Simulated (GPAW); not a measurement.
# Si (P6/mmm) in GPAW: notebook

Runs on Si. Level: PBEsol. Tasks: relaxation of cell and atoms.

All numbers are computed with GPAW 26.7.0; they aren't measurements. Logs are shortened: lines on timing, memory, paths and dates and some standing lists are left out, and cuts for length are marked. The log counts tension as positive stress, the text compression.

## Step 1: The structure

Symmetry: P6/mmm, No. 191, hexagonal system. Conventional cell: a = 2.621 Å, b = 2.621 Å, c = 2.466 Å, α = 90.00°, β = 90.00°, γ = 120.00°. Around Si (site symmetry 6/mmm) lie 8 Si at 2.47 to 2.62 Å.

This isn't the form of Si at room conditions, which is diamond.

## Step 2: Relaxation of cell and atoms, PBEsol

run.py

```python
from ase import Atoms
from ase.filters import FrechetCellFilter
from ase.io import write
from ase.optimize import BFGS
from gpaw import GPAW, PW, setup_paths

setup_paths.insert(0, '.')

atoms = Atoms(['Si'],
              cell=[[2.6205428149, 0.0, 0.0],
                    [-1.3102714075, 2.2694566494, 0.0],
                    [0.0, 0.0, 2.46635439]],
              scaled_positions=[[0.0, 0.0, 0.0]],
              pbc=True)

calc = GPAW(mode=PW(600),
            xc='PBEsol',
            kpts={'size': (12, 12, 11), 'gamma': True},
            occupations={'name': 'fermi-dirac', 'width': 0.05},
            nbands=8,
            convergence={'density': 1e-05, 'forces': 0.0001},
            maxiter=150,
            txt='gpaw.txt')
atoms.calc = calc
opt = BFGS(FrechetCellFilter(atoms), trajectory='relax.traj', logfile='-')
done = opt.run(fmax=0.02, steps=60)
calc.write('gs.gpw')
write('result.traj', atoms)
print('Converged:', done)
print('Cell:', atoms.cell.cellpar().round(4))
print('Volume:', round(atoms.get_volume(), 4))
print(atoms.get_scaled_positions().round(5))
```

Potentials or basis: PAW data sets generated in the run's folder for this functional, pw.

Run with:

```
gpaw-setup -f PBEsol Si
OMP_NUM_THREADS=1 python run.py
```

gpaw.txt:

```text
__  _  _
 | _ |_)|_||  |
 |__||  | ||/\| - 26.7.0

Input parameters:
  mode=PW(ecut=600.0),
  convergence={'density': 1e-05, 'forces': 0.0001},
  kpts=MonkhorstPack(size=(12, 12, 11), gamma=True),
  maxiter=150,
  nbands=8,
  occupations=Occupations(name='fermi-dirac', width=0.05),
  xc=XC(name='PBEsol')

Diagonalizing LCAO Hamiltonian
Converting LCAO to pw mode

       Si

Atoms  # Å, Bohr magnetons
|   | symbol |        x |        y |        z |    initial magnetic moments |
|---|--------|----------|----------|----------|-----------------------------|
| 0 |     Si | 0.000000 | 0.000000 | 0.000000 | ( 0.0000,  0.0000,  0.0000) |

Unit cell  # Å
| periodic |         x |        y |        z |  lengths |     angles |
|----------|-----------|----------|----------|----------|------------|
|      yes |  2.620543 | 0.000000 | 0.000000 | 2.620543 |  90.000000 |
|      yes | -1.310271 | 2.269457 | 0.000000 | 2.620543 |  90.000000 |
|      yes |  0.000000 | 0.000000 | 2.466354 | 2.466354 | 120.000000 |

Number of symmetries: 24
Symmetry operations  # r_c * U_cc + t_c -> r_c
|    | kind |            matrix            |
|----|------|------------------------------|
|  0 |  σ   |  1, 1, 0,  0,-1, 0,  0, 0, 1 |
|  1 |  C2  |  1, 1, 0,  0,-1, 0,  0, 0,-1 |
|  2 |  C6  |  1, 1, 0, -1, 0, 0,  0, 0, 1 |
|  3 |  S6  |  1, 1, 0, -1, 0, 0,  0, 0,-1 |
|  4 |  E   |  1, 0, 0,  0, 1, 0,  0, 0, 1 |
|  5 |  σ   |  1, 0, 0,  0, 1, 0,  0, 0,-1 |
|  6 |  σ   |  1, 0, 0, -1,-1, 0,  0, 0, 1 |
|  7 |  C2  |  1, 0, 0, -1,-1, 0,  0, 0,-1 |
|  8 |  σ   |  0, 1, 0,  1, 0, 0,  0, 0, 1 |
|  9 |  C2  |  0, 1, 0,  1, 0, 0,  0, 0,-1 |
| 10 |  C3  |  0, 1, 0, -1,-1, 0,  0, 0, 1 |
| 11 |  S3  |  0, 1, 0, -1,-1, 0,  0, 0,-1 |
| 12 |  C6  |  0,-1, 0,  1, 1, 0,  0, 0, 1 |
| 13 |  S6  |  0,-1, 0,  1, 1, 0,  0, 0,-1 |
| 14 |  σ   |  0,-1, 0, -1, 0, 0,  0, 0, 1 |
| 15 |  C2  |  0,-1, 0, -1, 0, 0,  0, 0,-1 |
| 16 |  σ   | -1, 0, 0,  1, 1, 0,  0, 0, 1 |
| 17 |  C2  | -1, 0, 0,  1, 1, 0,  0, 0,-1 |
| 18 |  C2  | -1, 0, 0,  0,-1, 0,  0, 0, 1 |
| 19 |  i   | -1, 0, 0,  0,-1, 0,  0, 0,-1 |
| 20 |  C3  | -1,-1, 0,  1, 0, 0,  0, 0, 1 |
| 21 |  S3  | -1,-1, 0,  1, 0, 0,  0, 0,-1 |
| 22 |  σ   | -1,-1, 0,  0, 1, 0,  0, 0, 1 |
| 23 |  C2  | -1,-1, 0,  0, 1, 0,  0, 0,-1 |
[... 137 lines left out ...]
dipole moment: (-2.856910, -4.948313, -5.377628)  # |e|*Ang

Fermi level: 8.907
Eigenvalues  # (at kpt = [-0.000, -0.000, 0.000])
| band index |      eig [eV] | occ [0-2] |
|------------|---------------|-----------|
|          0 |        -5.210 |     2.000 |
|          1 |        16.467 |     0.000 |
|          2 |        16.951 |     0.000 |
|          3 |        19.311 |     0.000 |
|          4 |        19.311 |     0.000 |
|          5 |        21.211 |     0.000 |
|          6 |        21.211 |     0.000 |
|          7 |        26.762 |     0.000 |

No gap
No difference between direct/indirect transitions

Stress tensor  # eV/Ang^3
|        x |        y |         z |
|----------|----------|-----------|
| 0.002809 | 0.000000 |  0.000000 |
| 0.000000 | 0.002809 |  0.000000 |
| 0.000000 | 0.000000 | -0.025013 |

Forces  # eV/Ang
|        x |       y |       z |
|----------|---------|---------|
| -0.00000 | 0.00000 | 0.00000 |  # Si   0

Interpolating wave functions to new cell

       Si

Atoms  # Å, Bohr magnetons
|   | symbol |         x |        y |        z |    initial magnetic moments |
|---|--------|-----------|----------|----------|-----------------------------|
| 0 |     Si | -0.000000 | 0.000000 | 0.000000 | ( 0.0000,  0.0000,  0.0000) |

Unit cell  # Å
| periodic |         x |         y |        z |  lengths |     angles |
|----------|-----------|-----------|----------|----------|------------|
|      yes |  2.619001 | -0.000000 | 0.000000 | 2.619001 |  90.000000 |
|      yes | -1.309500 |  2.268121 | 0.000000 | 2.619001 |  90.000000 |
|      yes |  0.000000 |  0.000000 | 2.479315 | 2.479315 | 120.000000 |

Number of symmetries: 24
Symmetry operations  # r_c * U_cc + t_c -> r_c
|    | kind |            matrix            |
|----|------|------------------------------|
|  0 |  σ   |  1, 1, 0,  0,-1, 0,  0, 0, 1 |
|  1 |  C2  |  1, 1, 0,  0,-1, 0,  0, 0,-1 |
|  2 |  C6  |  1, 1, 0, -1, 0, 0,  0, 0, 1 |
|  3 |  S6  |  1, 1, 0, -1, 0, 0,  0, 0,-1 |
|  4 |  E   |  1, 0, 0,  0, 1, 0,  0, 0, 1 |
|  5 |  σ   |  1, 0, 0,  0, 1, 0,  0, 0,-1 |
|  6 |  σ   |  1, 0, 0, -1,-1, 0,  0, 0, 1 |
|  7 |  C2  |  1, 0, 0, -1,-1, 0,  0, 0,-1 |
|  8 |  σ   |  0, 1, 0,  1, 0, 0,  0, 0, 1 |
|  9 |  C2  |  0, 1, 0,  1, 0, 0,  0, 0,-1 |
| 10 |  C3  |  0, 1, 0, -1,-1, 0,  0, 0, 1 |
| 11 |  S3  |  0, 1, 0, -1,-1, 0,  0, 0,-1 |
| 12 |  C6  |  0,-1, 0,  1, 1, 0,  0, 0, 1 |
| 13 |  S6  |  0,-1, 0,  1, 1, 0,  0, 0,-1 |
| 14 |  σ   |  0,-1, 0, -1, 0, 0,  0, 0, 1 |
| 15 |  C2  |  0,-1, 0, -1, 0, 0,  0, 0,-1 |
| 16 |  σ   | -1, 0, 0,  1, 1, 0,  0, 0, 1 |
| 17 |  C2  | -1, 0, 0,  1, 1, 0,  0, 0,-1 |
| 18 |  C2  | -1, 0, 0,  0,-1, 0,  0, 0, 1 |
| 19 |  i   | -1, 0, 0,  0,-1, 0,  0, 0,-1 |
| 20 |  C3  | -1,-1, 0,  1, 0, 0,  0, 0, 1 |
| 21 |  S3  | -1,-1, 0,  1, 0, 0,  0, 0,-1 |
| 22 |  σ   | -1,-1, 0,  0, 1, 0,  0, 0, 1 |
| 23 |  C2  | -1,-1, 0,  0, 1, 0,  0, 0,-1 |
[... 136 lines left out ...]
dipole moment: (-2.855426, -4.945744, -5.406261)  # |e|*Ang

Fermi level: 8.849
Eigenvalues  # (at kpt = [-0.000, -0.000, 0.000])
| band index |      eig [eV] | occ [0-2] |
|------------|---------------|-----------|
|          0 |        -5.226 |     2.000 |
|          1 |        16.353 |     0.000 |
|          2 |        16.692 |     0.000 |
|          3 |        19.328 |     0.000 |
|          4 |        19.328 |     0.000 |
|          5 |        21.206 |     0.000 |
|          6 |        21.206 |     0.000 |
|          7 |        26.762 |     0.000 |

No gap
No difference between direct/indirect transitions

Stress tensor  # eV/Ang^3
|        x |        y |         z |
|----------|----------|-----------|
| 0.001952 | 0.000000 |  0.000000 |
| 0.000000 | 0.001952 |  0.000000 |
| 0.000000 | 0.000000 | -0.012841 |

Forces  # eV/Ang
|       x |        y |       z |
|---------|----------|---------|
| 0.00000 | -0.00000 | 0.00000 |  # Si   0

Interpolating wave functions to new cell

       Si

Atoms  # Å, Bohr magnetons
|   | symbol |         x |        y |        z |    initial magnetic moments |
|---|--------|-----------|----------|----------|-----------------------------|
| 0 |     Si | -0.000000 | 0.000000 | 0.000000 | ( 0.0000,  0.0000,  0.0000) |

Unit cell  # Å
| periodic |         x |         y |        z |  lengths |     angles |
|----------|-----------|-----------|----------|----------|------------|
|      yes |  2.616756 | -0.000000 | 0.000000 | 2.616756 |  90.000000 |
|      yes | -1.308378 |  2.266177 | 0.000000 | 2.616756 |  90.000000 |
|      yes | -0.000000 |  0.000000 | 2.493354 | 2.493354 | 120.000000 |

Number of symmetries: 24
Symmetry operations  # r_c * U_cc + t_c -> r_c
|    | kind |            matrix            |
|----|------|------------------------------|
|  0 |  σ   |  1, 1, 0,  0,-1, 0,  0, 0, 1 |
|  1 |  C2  |  1, 1, 0,  0,-1, 0,  0, 0,-1 |
|  2 |  C6  |  1, 1, 0, -1, 0, 0,  0, 0, 1 |
|  3 |  S6  |  1, 1, 0, -1, 0, 0,  0, 0,-1 |
|  4 |  E   |  1, 0, 0,  0, 1, 0,  0, 0, 1 |
|  5 |  σ   |  1, 0, 0,  0, 1, 0,  0, 0,-1 |
|  6 |  σ   |  1, 0, 0, -1,-1, 0,  0, 0, 1 |
|  7 |  C2  |  1, 0, 0, -1,-1, 0,  0, 0,-1 |
|  8 |  σ   |  0, 1, 0,  1, 0, 0,  0, 0, 1 |
|  9 |  C2  |  0, 1, 0,  1, 0, 0,  0, 0,-1 |
| 10 |  C3  |  0, 1, 0, -1,-1, 0,  0, 0, 1 |
| 11 |  S3  |  0, 1, 0, -1,-1, 0,  0, 0,-1 |
| 12 |  C6  |  0,-1, 0,  1, 1, 0,  0, 0, 1 |
| 13 |  S6  |  0,-1, 0,  1, 1, 0,  0, 0,-1 |
| 14 |  σ   |  0,-1, 0, -1, 0, 0,  0, 0, 1 |
| 15 |  C2  |  0,-1, 0, -1, 0, 0,  0, 0,-1 |
| 16 |  σ   | -1, 0, 0,  1, 1, 0,  0, 0, 1 |
| 17 |  C2  | -1, 0, 0,  1, 1, 0,  0, 0,-1 |
| 18 |  C2  | -1, 0, 0,  0,-1, 0,  0, 0, 1 |
| 19 |  i   | -1, 0, 0,  0,-1, 0,  0, 0,-1 |
| 20 |  C3  | -1,-1, 0,  1, 0, 0,  0, 0, 1 |
| 21 |  S3  | -1,-1, 0,  1, 0, 0,  0, 0,-1 |
| 22 |  σ   | -1,-1, 0,  0, 1, 0,  0, 0, 1 |
| 23 |  C2  | -1,-1, 0,  0, 1, 0,  0, 0,-1 |
[... 136 lines left out ...]
dipole moment: (-2.853161, -4.941819, -5.437220)  # |e|*Ang

Fermi level: 8.790
Eigenvalues  # (at kpt = [-0.000, -0.000, 0.000])
| band index |      eig [eV] | occ [0-2] |
|------------|---------------|-----------|
|          0 |        -5.242 |     2.000 |
|          1 |        16.231 |     0.000 |
|          2 |        16.418 |     0.000 |
|          3 |        19.361 |     0.000 |
|          4 |        19.361 |     0.000 |
|          5 |        21.210 |     0.000 |
|          6 |        21.210 |     0.000 |
|          7 |        26.774 |     0.000 |

No gap
No difference between direct/indirect transitions

Stress tensor  # eV/Ang^3
|        x |        y |        z |
|----------|----------|----------|
| 0.000003 | 0.000000 | 0.000000 |
| 0.000000 | 0.000003 | 0.000000 |
| 0.000000 | 0.000000 | 0.000983 |

Forces  # eV/Ang
|        x |        y |       z |
|----------|----------|---------|
| -0.00000 | -0.00000 | 0.00000 |  # Si   0

# Writing to gs.gpw (mode='')
```

It took 22 s on 1 thread of Arm Neoverse V1, shared host; peak memory 0.16 GiB.

What came out:

```yaml
Free_energy: -5.5489 eV
Relaxed_volume: 14.79 Å³/atom
Relaxed_cell: a = 2.617 Å, b = 2.617 Å, c = 2.493 Å, α = 90.00°, β = 90.00°, γ = 120.00°
Space_group_after_relaxing_to_0.05_Å: P6/mmm (No. 191)
Energy_gained_by_relaxing: 2.4 meV/atom
Ionic_steps: 3
Pressure_after_relaxing: -0.1 GPa
Band_gap_on_the_k_mesh: none (metal or under the smearing width)
```

Stress tensor (GPa, compression positive):
```
 0.00  0.00  0.00
 0.00  0.00  0.00
 0.00  0.00 -0.16
```

Step by step:
| step | energy change (eV) | largest force (eV/Å) | pressure (GPa) | volume (Å³) |
| --- | --- | --- | --- | --- |
| 1 | 0.0000 | 0.0000 | 1.04 | 14.67 |
| 2 | -0.0018 | 0.0000 | 0.48 | 14.73 |
| 3 | -0.0024 | 0.0000 | -0.05 | 14.79 |

Final structure:
```yaml
crystal:
  lattice:
    - [2.61676, 0.00000, 0.00000]
    - [-1.30838, 2.26618, 0.00000]
    - [0.00000, 0.00000, 2.49335]
  atoms:
    - { symbol: Si, position: [0.00000, 0.00000, 0.00000] }
```

Caveat: the real-space grid changes only in steps as the cell moves.

## Step 3: Relaxation of cell and atoms, PBEsol, target pressure 2 GPa, at which the enthalpy is minimised

run.py: that of step 2 with these lines changed.

```diff
@@ -4,2 +4,3 @@
 from ase.optimize import BFGS
+from ase.units import GPa
 from gpaw import GPAW, PW, setup_paths
@@ -24,3 +25,3 @@
 atoms.calc = calc
-opt = BFGS(FrechetCellFilter(atoms), trajectory='relax.traj', logfile='-')
+opt = BFGS(FrechetCellFilter(atoms, scalar_pressure=2 * GPa), trajectory='relax.traj', logfile='-')
 done = opt.run(fmax=0.02, steps=60)
```

Potentials or basis: PAW data sets generated in the run's folder for this functional, pw.

Run with:

```
gpaw-setup -f PBEsol Si
OMP_NUM_THREADS=1 python run.py
```

Wall time 28 s (1 thread of Arm Neoverse V1, shared host); peak memory 0.16 GiB.

The run converged. Its results:

```yaml
Free_energy: -5.5475 eV
Relaxed_volume: 14.54 Å³/atom
Relaxed_cell: a = 2.602 Å, b = 2.602 Å, c = 2.480 Å, α = 90.00°, β = 90.00°, γ = 120.00°
Space_group_after_relaxing_to_0.05_Å: P6/mmm (No. 191)
Energy_change_on_relaxing_the_enthalpy_is_what_falls: -1.0 meV/atom
Ionic_steps: 4
Pressure_after_relaxing: 2.0 GPa
Band_gap_on_the_k_mesh: none (metal or under the smearing width)
```

The path:
| step | energy change (eV) | largest force (eV/Å) | pressure (GPa) | volume (Å³) |
| --- | --- | --- | --- | --- |
| 1 | 0.0000 | 0.0000 | 1.04 | 14.67 |
| 2 | -0.0011 | 0.0000 | 1.43 | 14.61 |
| 3 | -0.0009 | 0.0000 | 2.00 | 14.54 |
| 4 | -0.0010 | 0.0000 | 1.97 | 14.54 |

Final structure:
```
Si
1.0
     2.60209    0.00000    0.00000
    -1.30104    2.25348    0.00000
     0.00000    0.00000    2.47996
Si
1
Direct
  0.00000 0.00000 0.00000
```

Levels at points of the mesh, in eV from the Fermi level:
```csv
k point,band 1,band 2,band 3,band 4
"(0.00, 0.00, 0.00)",-14.18,7.45,7.73,10.76
"(0.50, 0.50, 0.00)",-7.51,-6.83,5.41,6.67
```

Caveat: the real-space grid changes only in steps as the cell moves.
